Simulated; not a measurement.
TiH$_{2}$ (I4/mmm), a vibration from a frozen displacement

Level of theory: DFT r2SCAN, scalar-relativistic, plane waves, PAW. The runs took a 500 eV cutoff, a Γ-centred 20×20×20 mesh and Gaussian smearing (0.15 eV). No spin polarisation. Energies are free energies at this smearing, counted from the undisturbed cell; pressure is positive in compression.

Reference structure (as given, not relaxed at this level; it stands at -2.8 GPa, and it needn't be the usual structure):

```xyz
3
Lattice="-1.5965 1.5965 2.1335 1.5965 -1.5965 2.1335 1.5965 1.5965 -2.1335" Properties=species:S:1:pos:R:3 pbc="T T T"
Ti    0.0000    0.0000    0.0000
H     0.0000    1.5965    1.0668
H     1.5965    0.0000    1.0668
```

Every H atom is moved by x along the Cartesian unit vector (0.000, -0.831, -0.556); the cell and all other atoms stay fixed. The cell's volume is 21.75 Å³; the moved atoms weigh 2.016 u together and the others 47.867 u. Some rows repeat others by symmetry and weren't run.

```csv
x (Å),ΔE (meV/cell),total force on the moved atoms along the move (eV/Å),pressure (GPa)
-0.3000,438.34,3.2847,3.5313
-0.2625,325.81,2.7276,2.0019
-0.2250,233.05,2.2286,0.7010
-0.1875,158.04,1.7793,-0.3815
-0.1500,99.09,1.3712,-1.2545
-0.1125,54.78,0.9966,-1.9258
-0.0750,24.02,0.6480,-2.4013
-0.0375,5.94,0.3183,-2.6852
0.0000,0.00,0.0000,-2.7798
0.0375,5.94,-0.3183,-2.6852
0.0750,24.02,-0.6480,-2.4013
0.1125,54.78,-0.9966,-1.9258
0.1500,99.09,-1.3712,-1.2545
0.1875,158.04,-1.7793,-0.3815
0.2250,233.05,-2.2286,0.7010
0.2625,325.81,-2.7276,2.0019
0.3000,438.34,-3.2847,3.5313
```

**Question.** What frequency belongs to this motion?

**Answer.** The force constant is k = −dF/dx = 8.489 eV/Å², from the parabola through x = -0.0375, 0 and 0.0375. In every cell the moved atoms swing against the rest, so the mass is μ = m₁m₂/(m₁ + m₂) = 1.935 u, and ν̃ = 521.5 cm⁻¹ × √(|k|/μ) = 1092 cm⁻¹, at this cell's pressure of -2.8 GPa. The pattern needn't be a normal mode: ν̃² is then a weighted mean of the squared nonzero frequencies at the zone centre of this cell, so it lies between the lowest and the highest of them.

**Question.** How far does the harmonic law reach?

**Answer.** At x = -0.300 Å, kx²/2 = 382.01 meV against the computed 438.34 meV (+14.7 %): the well stiffens in this direction at large amplitude.

**Question.** The pressure changes with x². What does that say about the frequency under compression?

**Answer.** With E = k(V)x²/2, k ∝ V^(−2γ) and x scaling with the cell as V^(1/3), P − P0 = −∂E/∂V = (2γ − 2/3) ΔE/V. At x = 0.0750 Å, V(P − P0) = 21.75 × 0.37857 / 160.2 eV = 51.40 meV and ΔE = 24.02 meV, so γ = 1/3 + V(P − P0)/(2ΔE) = 1.40. This is the Grüneisen parameter of the motion under uniform scaling of the cell: shrinking the cell evenly by 1 % in volume raises the frequency by about 1.40 %.

In a metal these slopes depend on the k mesh and the smearing.

The high frequency reflects the small mass of hydrogen and its tight confinement in a tetrahedral cage of titanium. Because both H atoms move in phase, the motion is purely odd under inversion. It mixes only the infrared-type A2u and Eu optical modes, so 1092 cm⁻¹ lies between these two, and the Raman-type modes, in which the H atoms move against each other, don't enter.

The displacement carries one H straight towards a Ti neighbour and the other straight away from one. Inversion exchanges these roles, which makes the energy even in x although each tetrahedral site lacks an inversion centre. The cubic terms cancel in the sum, and the stiffening that remains probably comes from short-range Ti–H repulsion, which rises faster on approach than it falls on retreat. The same repulsion fits the positive Grüneisen parameter, which implies a somewhat higher frequency once the stretched cell is relaxed. The well for a single H atom moving alone could still be clearly asymmetric.

Time and hardware: 9 of the runs behind this (r2SCAN single point; inputs of 3 atoms) took 15 to 69 s of wall time each (median 48 s), on one thread of Arm Neoverse V2 or virtual AMD Turin (Zen 5). Launch command: `dft run input.yaml --threads 1 --pin off --max-ram 2560MiB --backend cpu --events-out ev --progress --plain --runs-dir out`. The hosts were shared, and the program was a development build.
